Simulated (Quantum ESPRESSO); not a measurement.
# GaSe2 in Quantum ESPRESSO: work function with PBE

Aim: the work function of GaSe2 with PBE.

All numbers are computed with Quantum ESPRESSO 7.5; they aren't measurements. Logs are shortened: lines on timing, memory, paths and dates and some standing lists are left out, and cuts for length are marked.

## 1. The slab as given

The cell holds a slab with vacuum, 6 atoms: a = 3.857 Å, b = 5.623 Å, c = 20.834 Å, α = 90.00°, β = 90.00°, γ = 90.00°.

## 2. Work function, PBE

pw.in reads:

```
&CONTROL
  calculation = 'scf'
  prefix = 'pwscf'
  outdir = './tmp'
  pseudo_dir = './pseudo'
  tprnfor = .true.
  disk_io = 'low'
/
&SYSTEM
  ibrav = 0
  nat = 6
  ntyp = 2
  ecutwfc = 86
  nbnd = 58
  occupations = 'smearing'
  smearing = 'fd'
  degauss = 0.00367493
/
&ELECTRONS
  conv_thr = 6d-09
  electron_maxstep = 150
  mixing_beta = 0.3
  mixing_mode = 'local-TF'
/
ATOMIC_SPECIES
Se    78.9710 Se.upf
Ga    69.7230 Ga.upf
CELL_PARAMETERS angstrom
   3.8574564400    0.0000000000    0.0000000000
   0.0000000000    5.6234556600    0.0000000000
   0.0000000000    0.0000000000   20.8337154600
ATOMIC_POSITIONS crystal
Se     0.9999999950    0.2591136050    0.3599933970
Ga     0.0000000050    0.0090180850    0.4496533679
Se     0.5000000000    0.7364251100    0.4502748040
Se     0.0000000000    0.2364251100    0.5497252016
Ga     0.5000000000    0.5090180800    0.5503466405
Se     0.4999999950    0.7591136050    0.6400066030
K_POINTS automatic
7 5 1 0 0 0
```

pp_density.in reads:

```
&INPUTPP
  prefix = 'pwscf'
  outdir = './tmp'
  filplot = 'density.dat'
  plot_num = 0
/
&PLOT
  nfile = 1
  filepp(1) = 'density.dat'
  iflag = 3
  output_format = 6
  fileout = 'density.cube'
/
```

pp_potential.in reads:

```
&INPUTPP
  prefix = 'pwscf'
  outdir = './tmp'
  filplot = 'potential.dat'
  plot_num = 11
/
&PLOT
  nfile = 1
  filepp(1) = 'potential.dat'
  iflag = 3
  output_format = 6
  fileout = 'potential.cube'
/
```

pp_elf.in reads:

```
&INPUTPP
  prefix = 'pwscf'
  outdir = './tmp'
  filplot = 'elf.dat'
  plot_num = 8
/
&PLOT
  nfile = 1
  filepp(1) = 'elf.dat'
  iflag = 3
  output_format = 6
  fileout = 'elf.cube'
/
```

Potentials or basis: PseudoDojo 0.4.1 SR PBE standard.

The run is started by

```bash
$ OMP_NUM_THREADS=1 mpirun -n 2 pw.x -nk 2 -in pw.in > pw.out
$ OMP_NUM_THREADS=1 mpirun -n 1 pp.x -in pp_density.in > pp_density.out
$ OMP_NUM_THREADS=1 mpirun -n 1 pp.x -in pp_potential.in > pp_potential.out
$ OMP_NUM_THREADS=1 mpirun -n 1 pp.x -in pp_elf.in > pp_elf.out
```

pw.out:

```text
This program is part of the open-source Quantum ESPRESSO suite
     for quantum simulation of materials; please cite
[... 6 lines left out ...]
     using ibrav=0 with symmetry is DISCOURAGED, use correct ibrav instead

     K-points division:     npool     =       2
     Subspace diagonalization in iterative solution of the eigenvalue problem:
     a serial algorithm will be used

     G-vector sticks info
     --------------------
     sticks:   dense  smooth     PW     G-vecs:    dense   smooth      PW
     Sum        2121    2121    579               328601   328601   47187

     Using Slab Decomposition

     bravais-lattice index     =            0
     lattice parameter (alat)  =       7.2895  a.u.
     unit-cell volume          =    3049.7738 (a.u.)^3
     number of atoms/cell      =            6
     number of atomic types    =            2
     number of electrons       =        90.00
     number of Kohn-Sham states=           58
     kinetic-energy cutoff     =      86.0000  Ry
     charge density cutoff     =     344.0000  Ry
     scf convergence threshold =      6.0E-09
     mixing beta               =       0.3000
     number of iterations used =            8  local-TF  mixing
     Exchange-correlation= PBE
                           (   1   4   3   4   0   0   0)

     celldm(1)=   7.289536  celldm(2)=   0.000000  celldm(3)=   0.000000
     celldm(4)=   0.000000  celldm(5)=   0.000000  celldm(6)=   0.000000

     crystal axes: (cart. coord. in units of alat)
               a(1) = (   1.000000   0.000000   0.000000 )
               a(2) = (   0.000000   1.457814   0.000000 )
               a(3) = (   0.000000   0.000000   5.400895 )

     reciprocal axes: (cart. coord. in units 2 pi/alat)
               b(1) = (  1.000000  0.000000  0.000000 )
               b(2) = (  0.000000  0.685958  0.000000 )
               b(3) = (  0.000000  0.000000  0.185155 )

     PseudoPot. # 1 for Se read from file:
     Se.upf
     Pseudo is Norm-conserving + core correction, Zval = 16.0
     Generated using ONCVPSP code by D. R. Hamann
     Using radial grid of 1214 points,  6 beta functions with:
                l(1) =   0
                l(2) =   0
                l(3) =   1
                l(4) =   1
                l(5) =   2
                l(6) =   2

     PseudoPot. # 2 for Ga read from file:
     Ga.upf
     Pseudo is Norm-conserving + core correction, Zval = 13.0
     Generated using ONCVPSP code by D. R. Hamann
     Using radial grid of 1902 points,  6 beta functions with:
                l(1) =   0
                l(2) =   0
                l(3) =   1
                l(4) =   1
                l(5) =   2
                l(6) =   2

     atomic species   valence    mass     pseudopotential
     Se               16.00    78.97100     Se( 1.00)
     Ga               13.00    69.72300     Ga( 1.00)

      4 Sym. Ops. (no inversion) found ( 2 have fractional translation)

   Cartesian axes

     site n.     atom                  positions (alat units)
         1        Se     tau(   1) = (   1.0000000   0.3777396   1.9442864  )
         2        Ga     tau(   2) = (   0.0000000   0.0131467   2.4285304  )
         3        Se     tau(   3) = (   0.5000000   1.0735712   2.4318867  )
         4        Se     tau(   4) = (   0.0000000   0.3446639   2.9690078  )
         5        Ga     tau(   5) = (   0.5000000   0.7420539   2.9723642  )
         6        Se     tau(   6) = (   0.5000000   1.1066468   3.4566082  )

     number of k points=    12  Fermi-Dirac smearing, width (Ry)=  0.0037
                       cart. coord. in units 2pi/alat
        k(    1) = (   0.0000000   0.0000000   0.0000000), wk =   0.0571429
        k(    2) = (   0.0000000   0.1371917   0.0000000), wk =   0.1142857
        k(    3) = (   0.0000000   0.2743833   0.0000000), wk =   0.1142857
        k(    4) = (   0.1428571   0.0000000   0.0000000), wk =   0.1142857
        k(    5) = (   0.1428571   0.1371917   0.0000000), wk =   0.2285714
        k(    6) = (   0.1428571   0.2743833   0.0000000), wk =   0.2285714
        k(    7) = (   0.2857143   0.0000000   0.0000000), wk =   0.1142857
        k(    8) = (   0.2857143   0.1371917   0.0000000), wk =   0.2285714
        k(    9) = (   0.2857143   0.2743833   0.0000000), wk =   0.2285714
        k(   10) = (   0.4285714   0.0000000   0.0000000), wk =   0.1142857
        k(   11) = (   0.4285714   0.1371917   0.0000000), wk =   0.2285714
        k(   12) = (   0.4285714   0.2743833   0.0000000), wk =   0.2285714

     Dense  grid:   328601 G-vectors     FFT dimensions: (  48,  64, 240)

     Initial potential from superposition of free atoms

     starting charge      89.9944, renormalised to      90.0000

     negative rho (up, down):  3.114E-05 0.000E+00
     Starting wfcs are   54 randomized atomic wfcs +    4 random wfcs

     Self-consistent Calculation

     iteration #  1     ecut=    86.00 Ry     beta= 0.30
     Davidson diagonalization with overlap
     ethr =  1.00E-02,  avg # of iterations =  7.5

     Threshold (ethr) on eigenvalues was too large:
     Diagonalizing with lowered threshold

     Davidson diagonalization with overlap
     ethr =  1.30E-04,  avg # of iterations =  7.8

     negative rho (up, down):  1.412E-08 0.000E+00

     total energy              =   -1275.85861528 Ry
     estimated scf accuracy    <       0.11545487 Ry

     iteration #  2     ecut=    86.00 Ry     beta= 0.30
     Davidson diagonalization with overlap
     ethr =  1.28E-04,  avg # of iterations =  1.0

     negative rho (up, down):  5.285E-06 0.000E+00

     total energy              =   -1275.83482588 Ry
     estimated scf accuracy    <       0.06906412 Ry

     iteration #  3     ecut=    86.00 Ry     beta= 0.30
     Davidson diagonalization with overlap
     ethr =  7.67E-05,  avg # of iterations =  2.4

     total energy              =   -1275.84235815 Ry
     estimated scf accuracy    <       0.00600361 Ry

     iteration #  4     ecut=    86.00 Ry     beta= 0.30
     Davidson diagonalization with overlap
     ethr =  6.67E-06,  avg # of iterations =  8.3

     total energy              =   -1275.84311406 Ry
     estimated scf accuracy    <       0.00131524 Ry
[... 53 lines left out ...]
     negative rho (up, down):  2.176E-05 0.000E+00

     total energy              =   -1275.84324751 Ry
     estimated scf accuracy    <       0.00000007 Ry

     iteration # 12     ecut=    86.00 Ry     beta= 0.30
     Davidson diagonalization with overlap
     ethr =  7.93E-11,  avg # of iterations =  3.9

     negative rho (up, down):  1.776E-05 0.000E+00

     total energy              =   -1275.84324752 Ry
     estimated scf accuracy    <          9.5E-09 Ry

     iteration # 13     ecut=    86.00 Ry     beta= 0.30
     Davidson diagonalization with overlap
     ethr =  1.06E-11,  avg # of iterations =  2.0

     negative rho (up, down):  7.846E-08 0.000E+00

     End of self-consistent calculation

          k = 0.0000 0.0000 0.0000 ( 41023 PWs)   bands (ev):

   -49.1662 -49.1661 -49.1655 -49.1654 -49.0609 -49.0609 -49.0573 -49.0572
   -49.0257 -49.0255 -48.5869 -48.5869 -48.5802 -48.5802 -48.4469 -48.4469
   -48.3951 -48.3951 -48.3672 -48.3672 -16.5297 -16.4381 -16.4060 -16.3327
   -16.3234 -16.3092 -16.2744 -16.2603 -16.2603 -16.2523 -15.2921 -14.1357
   -13.2841 -13.1384  -8.0239  -5.9056  -5.1303  -4.4820  -4.1033  -3.0785
    -3.0333  -3.0312  -1.9946  -1.8538  -1.2595  -1.1962   0.1971   0.9046
     2.3274   3.0741   3.3165   3.3643   4.1987   4.4328   4.8687   4.9500
     5.4054   5.5922

          k = 0.0000 0.1372 0.0000 ( 41075 PWs)   bands (ev):

   -49.1662 -49.1661 -49.1655 -49.1654 -49.0609 -49.0609 -49.0573 -49.0572
   -49.0257 -49.0255 -48.5869 -48.5869 -48.5802 -48.5802 -48.4469 -48.4469
   -48.3951 -48.3951 -48.3672 -48.3672 -16.5220 -16.4467 -16.4028 -16.3415
   -16.3310 -16.3122 -16.2726 -16.2608 -16.2590 -16.2527 -15.1749 -14.2168
   -13.3262 -13.1698  -7.8698  -6.4418  -4.5098  -4.3865  -3.9988  -3.2367
    -3.1132  -3.0747  -2.1434  -1.8271  -1.3214  -1.2338   0.4447   0.8770
     2.3168   3.0128   3.4287   3.5486   4.2183   4.5019   4.7601   5.1936
     5.5903   5.7930

          k = 0.0000 0.2744 0.0000 ( 41126 PWs)   bands (ev):

   -49.1662 -49.1662 -49.1655 -49.1655 -49.0609 -49.0609 -49.0572 -49.0572
   -49.0256 -49.0256 -48.5869 -48.5869 -48.5802 -48.5802 -48.4469 -48.4469
   -48.3951 -48.3951 -48.3672 -48.3672 -16.5003 -16.4709 -16.3923 -16.3718
   -16.3260 -16.3189 -16.2684 -16.2637 -16.2562 -16.2540 -14.8701 -14.4933
   -13.3310 -13.2514  -7.5080  -7.0432  -4.1434  -3.9867  -3.7183  -3.3693
    -3.3457  -3.2695  -2.2010  -1.8507  -1.3748  -1.3206   0.5953   0.7034
     2.6076   2.9691   3.9278   3.9866   4.4516   4.5484   4.7772   5.1104
     5.2972   5.7294
[... 80 lines left out ...]
   -49.1663 -49.1663 -49.1651 -49.1651 -49.0610 -49.0610 -49.0572 -49.0572
   -49.0255 -49.0255 -48.5866 -48.5866 -48.5802 -48.5802 -48.4470 -48.4470
   -48.3951 -48.3951 -48.3671 -48.3671 -16.5371 -16.5232 -16.3867 -16.3805
   -16.3103 -16.3101 -16.2725 -16.2707 -16.2551 -16.2539 -14.2136 -13.9216
   -13.1242 -13.0488  -8.0446  -7.6953  -5.3351  -4.9100  -4.3855  -4.0272
    -3.3612  -3.3473  -2.9642  -2.8298  -1.9454  -1.8798   1.1521   1.3414
     2.0720   2.2862   4.1410   4.5891   5.0139   5.1620   5.9037   5.9554
     6.2215   6.3069

          k = 0.4286 0.2744 0.0000 ( 41054 PWs)   bands (ev):

   -49.1663 -49.1663 -49.1651 -49.1651 -49.0610 -49.0610 -49.0572 -49.0572
   -49.0255 -49.0255 -48.5866 -48.5866 -48.5802 -48.5802 -48.4470 -48.4470
   -48.3951 -48.3951 -48.3671 -48.3671 -16.5329 -16.5276 -16.3869 -16.3845
   -16.3139 -16.3137 -16.2678 -16.2669 -16.2566 -16.2563 -14.1045 -13.9917
   -13.0926 -13.0636  -8.0762  -7.9404  -5.2239  -4.9469  -4.6471  -4.3353
    -3.2930  -3.2507  -2.6960  -2.5227  -1.8713  -1.8688   1.1357   1.2330
     2.9435   3.3005   4.1092   4.4940   4.8498   4.9091   5.8988   5.9911
     6.4901   6.6769

     the Fermi energy is    -1.7746 ev

!    total energy              =   -1275.84324749 Ry
     estimated scf accuracy    <          4.3E-09 Ry
     smearing contrib. (-TS)   =      -0.00562555 Ry
     internal energy E=F+TS    =   -1275.83762193 Ry

     The total energy is F=E-TS. E is the sum of the following terms:
     one-electron contribution =   -4699.29421414 Ry
     hartree contribution      =    2353.27256008 Ry
     xc contribution           =    -277.14832428 Ry
     ewald contribution        =    1347.33235641 Ry

     convergence has been achieved in  13 iterations

     negative rho (up, down):  7.846E-08 0.000E+00

     Forces acting on atoms (cartesian axes, Ry/au):

     atom    1 type  1   force =     0.00000000    0.00087209   -0.00363288
     atom    2 type  2   force =     0.00000000    0.00539544   -0.00662413
     atom    3 type  1   force =     0.00000000   -0.00626753   -0.02359091
     atom    4 type  1   force =     0.00000000   -0.00626753    0.02359091
     atom    5 type  2   force =    -0.00000000    0.00539544    0.00662413
     atom    6 type  1   force =     0.00000000    0.00087209    0.00363288

     Total force =     0.036953     Total SCF correction =     0.000303

=------------------------------------------------------------------------------=
   JOB DONE.
=------------------------------------------------------------------------------=
```

Run time: 5.4 min. Hardware: 2 MPI ranks of Arm Neoverse V2, shared host; peak memory 1.5 GiB.

Results:

| Item | Value |
| --- | --- |
| Free energy | -17358.7317 eV |
| Largest force | 0.628 eV/Å |
| Band gap on the k mesh | none (metal or under the smearing width) |
| Work function of the upper face | 6.24 eV |
| Work function of the lower face | 6.24 eV |

Forces in eV/Å, atoms in the order of the input:
```
Se   0.000  0.022 -0.093
Ga   0.000  0.139 -0.170
Se   0.000 -0.161 -0.607
Se   0.000 -0.161  0.607
Ga   0.000  0.139  0.170
Se   0.000  0.022  0.093
```
